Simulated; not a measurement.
Nb2AlC:

```
Nb Al C
1.0
     3.12257    0.00000    0.00000
    -1.56128    2.70422    0.00000
     0.00000    0.00000   13.93807
Nb Al C
4 2 2
Direct
  0.33333 0.66667 0.41025
  0.66667 0.33333 0.91025
  0.66667 0.33333 0.58975
  0.33333 0.66667 0.08975
  0.66667 0.33333 0.25000
  0.33333 0.66667 0.75000
  0.00000 0.00000 0.50000
  0.00000 0.00000 0.00000
```

The cell is a database's computed one.

Base run:

* Program: an electronic-structure code
* Functional: LDA
* Potentials or basis: built-in PAW
* Cutoff: 420 eV (not typed: the program's choice for these potentials)
* k mesh: 10 × 10 × 2
* Occupations: fermi-dirac, width 0.05 eV
* Spin: no spin polarisation

Its results: band gap on the k mesh none (metal or under the smearing width); pressure -9.6 GPa; largest force 0.847 eV/Å.

The run is repeated on the same cell with these changes: functional from LDA to PBEsol. What comes out?

Band gap on the k mesh none (metal or under the smearing width); pressure -6.1 GPa; largest force 0.732 eV/Å.

PBEsol binds less tightly than LDA, so the same cell stands under more pressure.

Caveats: the PAW data sets come from PBE, with cores solved anew for the run's functional, which leaves a small shift of forces and pressure.

Wall times with 8 atoms in the input: PBEsol band structure, 16 s on 4 threads of Intel Xeon at 2.5 GHz (Skylake/Cascade Lake); LDA band structure, 23 s on 4 threads of AMD EPYC (Zen 3). The times give a sense of scale, and aren't a controlled comparison. The hosts were shared, so the times are rough. The program was a development build.
